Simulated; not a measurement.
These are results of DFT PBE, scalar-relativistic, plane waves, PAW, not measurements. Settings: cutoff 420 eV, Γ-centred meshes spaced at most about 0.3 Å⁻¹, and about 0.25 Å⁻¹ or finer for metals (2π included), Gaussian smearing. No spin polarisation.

Each guess is relaxed in cell and atoms at zero pressure, on a coarse mesh first where it starts far from rest and then on a converged one. The steps can't lower the symmetry of the start, but it can rise. Energies are static (0 K, no zero-point motion).

This guess for Ge2Mo isn't its lowest structure:

```cif
data_structure
_symmetry_space_group_name_H-M 'P4/nmm:1'
_symmetry_Int_Tables_number 129
_cell_length_a 5.2434
_cell_length_b 5.2434
_cell_length_c 4.6081
_cell_angle_alpha 90.000
_cell_angle_beta 90.000
_cell_angle_gamma 90.000
_cell_volume 126.69
loop_
_atom_site_label
_atom_site_type_symbol
_atom_site_symmetry_multiplicity
_atom_site_Wyckoff_symbol
_atom_site_fract_x
_atom_site_fract_y
_atom_site_fract_z
_atom_site_occupancy
Ge1 Ge 4 f 0.50000 0.50000 0.69752 1
Mo1 Mo 2 c 0.50000 0.00000 0.89835 1
```

Question: Where does the relaxation end?

Answer: P4/nmm at 21.1 Å³/atom → P4/nmm at 17.9 Å³/atom. Conventional cell: a = 4.426 Å, c = 5.475 Å. Ge is surrounded by 1 Ge at 2.51 Å, 4 Mo at 2.59–2.74 Å, 1 Ge at 2.96 Å and 4 Ge at 3.13 Å; Mo is surrounded by 8 Ge at 2.59–2.74 Å and 4 Mo at 3.14 Å.

```
Ge Mo
1.0
     4.42597    0.00000    0.00000
     0.00000    4.42597    0.00000
     0.00000    0.00000    5.47518
Ge Mo
4 2
Direct
  0.50000 0.50000 0.72936
  0.00000 0.00000 0.72936
  0.00000 0.00000 0.27064
  0.50000 0.50000 0.27064
  0.50000 0.00000 0.97620
  0.00000 0.50000 0.02380
```

Question: How far does this end lie above the lowest form of Ge2Mo relaxed in the same way, and what is that form?

Answer: It lies 229 meV/atom above the lowest of the 8 forms computed, a structure that the Crystallography Open Database (COD) lists. Space group Pnma (No. 62), orthorhombic, a = 6.401 Å, b = 3.477 Å, c = 8.638 Å. Ge on its first site has 2 Ge at 2.56 Å, 4 Mo at 2.59–2.71 Å, 2 Ge at 2.72 Å and 1 Ge at 3.11 Å; Ge on its second site has 4 Mo at 2.67–2.71 Å, 2 Ge at 2.72 Å, 1 Mo at 2.89 Å and 3 Ge at 2.98–3.11 Å; Mo is surrounded by 8 Ge at 2.59–2.71 Å and 1 Ge at 2.89 Å. That form has 16.0 Å³/atom and no gap on its mesh, nor has the guess's end. Counting Ge atoms around Mo (those within 1.25 times the shortest such distance or 1.15 times the sum of covalent radii), the guess's end has Mo 8 and the lowest form has Mo 9. The guess's end holds Ge–Ge pairs (shortest 2.51 Å); the lowest form holds Ge–Ge chains (shortest 2.56 Å).

Some structure types and database cells were kept out of the candidates from the start, so a known form may be missing.
